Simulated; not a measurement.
**HgS on a mismatched substrate**

Theory: DFT PBE, scalar-relativistic, plane waves, PAW. Settings: 420 eV cutoff, 6×6×4 k-mesh, Gaussian smearing of 0.02 eV, no spin polarisation.

Starting point, cell and atoms relaxed:

```xyz
6
Lattice="4.4661 0.0000 0.0000 -2.2331 3.8678 0.0000 0.0000 0.0000 9.7605" Properties=species:S:1:pos:R:3 pbc="T T T"
Hg    1.0295    0.0000    6.5070
Hg    1.7183    2.9762    0.0000
Hg   -0.5148    0.8916    3.2535
S     2.4714    0.0000    1.6267
S     0.9974    1.7275    4.8802
S    -1.2357    2.1403    8.1337
```

The a-b plane is strained alike in both directions, as on a substrate, while c and the atoms relax within the symmetry that the strain leaves. Stress is positive in compression; energies are free energies at the smearing used, per atom.

Spin–orbit coupling is left out, which can shift energies with elements as heavy as these.

| strain (%) | c (Å) | σ in plane (GPa) | ΔE (meV/atom) |
| --- | --- | --- | --- |
| -3.0 | 9.8459 | 0.55 | 2.59 |
| -2.0 | 9.8156 | 0.33 | 1.08 |
| -1.0 | 9.7865 | 0.15 | 0.25 |
| +0.0 | 9.7605 | -0.01 | 0.00 |
| +1.0 | 9.7330 | -0.13 | 0.26 |
| +2.0 | 9.7087 | -0.24 | 0.94 |
| +3.0 | 9.6891 | -0.33 | 1.98 |

Q: Get the biaxial modulus twice, from the stresses and from the energies of the innermost pair.

A: From stress: M = −Δσ/Δε = (0.15 − (-0.13)) / 0.020 = 14 GPa. Two in-plane directions each store σε/2, so the energy density is Mε²: M = (mean ΔE)/(V ε²) = 0.25 meV / (28.100 Å³ × 0.010²) × 0.16022 GPa Å³/meV = 14 GPa. The two differ by 2 %: energies of a few meV carry noise.

Q: How well does Mε², with M from the stresses, predict the outermost points?

A: 2.2 meV predicted against 2.6 computed at -3.0 %; 2.2 meV predicted against 2.0 computed at +3.0 %. Compression costs more than stretching, the usual sign of bonds that stiffen as they shorten.

Q: How does c respond, and up to what thickness can a film with 1 % or 2 % misfit stay coherent on a thick substrate?

A: c answers with ε_c = −0.27 ε. In an isotropic solid that ratio is 2ν/(1 − ν), so ν = r/(2 + r) = 0.12. A film of thickness h stores Mε²h per area, 1.4 mJ/m² per nm at 1 %. The Matthews–Blakeslee balance for pure edge misfit dislocations, h = b/(8πf(1 + ν)) × (ln(h/b) + 1), with b taken as the in-plane vector a = 4.47 Å, solved by iteration, gives 5.6 nm at f = 1 % and 2.0 nm at 2 %. This is an isotropic estimate in which the moduli cancel; the real Burgers vector, glide system, anisotropy and slow kinetics can shift it by a factor of a few, mostly upward.

Cost: 7 runs of about 4 core-minutes in all, on Intel Xeon 6975P-C (Granite Rapids) (shared hosts).